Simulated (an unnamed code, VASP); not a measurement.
## One calculation of C3N4, two programs

```xyz
28
Lattice="7.1345 0.0000 0.0000 -3.5673 6.1787 0.0000 0.0000 0.0000 7.0399" Properties=species:S:1:pos:R:3 pbc="T T T"
C    -1.2743    3.3834    0.0000
C     0.0000    5.5905    0.0000
C     1.2743    3.3834    0.0000
C     3.5673    3.4523    0.0000
C     4.7735    1.3632    0.0000
C     2.3611    1.3632    0.0000
C     0.0000    1.3899    3.5199
C    -2.3636    5.4837    3.5199
C     2.3636    5.4837    3.5199
C     4.8486    1.3198    3.5199
C     2.2859    1.3198    3.5199
C     3.5673    3.5391    3.5199
N     0.0000    4.1191    0.0000
N     4.7501    0.0326    0.0000
N     1.2204    2.0487    0.0000
N     4.7313    4.0974    0.0000
N     3.5673    2.0596    0.0000
N    -1.1624    2.0374    3.5199
N    -1.2217    6.1666    3.5199
N     2.3840    4.1534    3.5199
N     0.0000    0.0000    3.5199
N     3.5673    2.0596    3.5199
N     5.9141    2.0487    0.0000
N     2.3844    0.0326    0.0000
N     2.4033    4.0974    0.0000
N     1.2217    6.1666    3.5199
N     1.1624    2.0374    3.5199
N    -2.3840    4.1534    3.5199
```

The cell comes from a database or a generator and needn't be the stable form of this composition.

Alike in both runs: task electric field gradients; functional PBE; k mesh 5 × 5 × 4; occupations fermi-dirac, width 0.02 eV; no spin polarisation.

```csv
,VASP,unnamed code
version,VASP 6.6.1,unnamed code
potentials or method,"VASP PAW PBE potentials, release 64 (C, N)","plane-wave PAW, scalar-relativistic"
plane-wave cutoff (eV),520,420
valence electrons in the cell,128,128
```

The unnamed code gave:

```
gap on the k mesh at the Fermi level (eV)                      : 1.18
pressure (GPa)                                                 : -0.3
largest component of the traceless stress (GPa)                : 1.01
rms of the force components (eV/Å)                             : 0.051
Vzz of the field gradient on the site that differs most (V/Å²) : -25.9
```

**Question.** What did VASP give for the same quantities?

**Answer.** gap on the k mesh at the Fermi level (eV): 1.14; pressure (GPa): 0.0; largest component of the traceless stress (GPa): 0.48; rms of the force components (eV/Å): 0.027; Vzz of the field gradient on the site that differs most (V/Å²): -34.4.

Atom by atom the forces differ by 0.027 eV/Å (rms over components). The functional is the same, so the differences come from potentials, cutoffs and numerics.

Caveats: an odd mesh through Γ misses points on the zone boundary, where band edges often lie; this functional lacks dispersion, which binds the layers, so the pressure and a relaxed spacing across them are unreliable. As with any semilocal functional, this PBE gap is likely too small.

Time and hardware:

|  | VASP | unnamed code |
| --- | --- | --- |
| wall time | not given | 63 s |
| run on | 1 core | 1 thread |
| processor | Intel Xeon Platinum 8559C (Emerald Rapids) | Arm Neoverse V1 |
| launch command | `mpirun -np 1 vasp_std > vasp.out` | `dft run input.yaml --threads 1 --pin off --max-ram 2560MiB --backend cpu --events-out ev --progress --plain --runs-dir out` |

Each run was timed once on a shared host, so it is rough. A run may also have computed things that aren't shown. The unnamed code was a development build. These times show the scale of the cost.
